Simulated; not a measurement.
**Gradients around a point defect in BN with Si replacing B**

Defect: Si replacing B, cell charge +1, 36 atoms; a supercell of BN (space group P6_3/mmc) built from a COD entry, with the ions relaxed around the defect (PBE).

Space group P-6m2 (No. 187); a = 7.4947, c = 6.6357 Å, γ = 120.00°.

| site | Wyckoff | site symmetry | x | y | z |
| --- | --- | --- | --- | --- | --- |
| Si | 1a | -6m2 | 0.0000 | 0.0000 | 0.0000 |
| B2 | 6l | m.. | 0.9986 | 0.3401 | 0.0000 |
| B6 | 1c | -6m2 | 0.3333 | 0.6667 | 0.0000 |
| B8 | 1e | -6m2 | 0.6667 | 0.3333 | 0.0000 |
| B10 | 3k | mm2 | 0.1117 | 0.8883 | 0.5000 |
| B12 | 3k | mm2 | 0.1113 | 0.5557 | 0.5000 |
| B14 | 3k | mm2 | 0.4447 | 0.2223 | 0.5000 |
| N19 | 1b | -6m2 | 0.0000 | 0.0000 | 0.5000 |
| N20 | 6m | m.. | 0.0000 | 0.3334 | 0.5000 |
| N24 | 1d | -6m2 | 0.3333 | 0.6667 | 0.5000 |
| N26 | 1f | -6m2 | 0.6667 | 0.3333 | 0.5000 |
| N28 | 3j | mm2 | 0.1228 | 0.8772 | 0.0000 |
| N30 | 3j | mm2 | 0.1119 | 0.5559 | 0.0000 |
| N32 | 3j | mm2 | 0.4450 | 0.2225 | 0.0000 |

One atom of each set is listed.

Method: Kohn–Sham DFT, PBE, plane waves and PAW, scalar-relativistic, 420 eV cutoff, Γ-centred 3×3×3 k-points, Fermi–Dirac smearing 0.01 eV, cell charge +1.

V_zz is the principal component of the electric field gradient with the largest magnitude, η = (V_xx − V_yy)/V_zz and C_Q = eQV_zz/h.

Moments used: Q(14N) = 20.44 mb; Q(11B) = 40.59 mb. A dash for C_Q marks nuclei without such a moment.

The last gradient column comes from a run on the pure host: its own cell of 4 atoms at the same lattice, PBE, 15×15×5 k-points, ions relaxed with PBE. Small differences can come from the two k-meshes. Its pressure is 5 GPa.

Question: List the sites by distance from the defect with their parameters.

Answer: The run is not spin-polarised.

| site | atoms alike | distance (Å) | to the next image (Å) | V_zz (10²¹ V/m²) | η | C_Q (MHz) | V_zz (η) in the pure host |
| --- | --- | --- | --- | --- | --- | --- | --- |
| Si | 1 | 0.00 | 6.64 | 13.74 | 0.00 | – | B 2.83 (0.00) |
| N28 | 3 | 1.59 | 6.17 | 1.01 | 0.40 | 0.497 | -0.26 (0.00) |
| B2 | 6 | 2.55 | 4.94 | 2.86 | 0.26 | 2.81 | 2.83 (0.00) |
| N32 | 3 | 2.89 | 5.20 | -0.79 | 0.73 | -0.392 | -0.26 (0.00) |
| N19 | 1 | 3.32 | 3.32 | 0.66 | 0.00 | 0.325 | -0.26 (0.00) |
| B10 | 3 | 3.62 | 3.62 | 2.85 | 0.08 | 2.79 | 2.83 (0.00) |
| N30 | 3 | 3.82 | 3.82 | -1.06 | 0.34 | -0.522 | -0.26 (0.00) |
| B12 | 3 | 5.06 | 5.06 | 2.86 | 0.01 | 2.81 | 2.83 (0.00) |
| N24 | 1 | 5.45 | 5.45 | 0.027 | 0.00 | 0.013 | -0.26 (0.00) |

The nearest sites are listed, then the nearest (where missing) and the farthest of each element, and those where the tensor moves most: 9 of 14 sites, with |V_zz| up to 2.91 on the others.

Against the pure host, among the host's own atoms, the gradient tensor moves most on N30 at 3.82 Å, by 1.19 along its most changed direction (V_zz from -0.26 to -1.06, now along another axis); on N24, the farthest listed (5.45 Å), it moves by 0.29. On N28 and N30 the largest value lies along another axis than in the host, so the two V_zz can't be compared directly. On N19 the defect's part outweighs the host's, and V_zz turns sign along the same axis.

The impurity has 3 N at 1.59 Å.

The defect repeats with the cell of 36 atoms, so it feels its images. N19, B10, N30, B12 and N24 lie about as near to a second image as to the first, so V_zz and η there (zeros too) aren't those beside a lone defect. The relaxation keeps the site symmetry -6m2 of the start, so the impurity can't leave its site; a start off the site could end lower. A uniform background compensates the cell's charge. The cell keeps the host's lattice, and with the defect in it the PBE pressure is 15 GPa (in a charged cell this depends on the convention for the mean potential).

Of two timed runs behind this (inputs of 4 to 36 atoms), the shorter took 3.3 s of wall time and the longer 77 s, on one thread of Arm Neoverse V2 or Intel Xeon Platinum 8488C (Sapphire Rapids). Launch command of the longer: `dft run input.yaml --threads 1 --pin off --max-ram 2560MiB --backend cpu --events-out ev --progress --plain --runs-dir out`. The machines were shared with other jobs. The program was a development build.
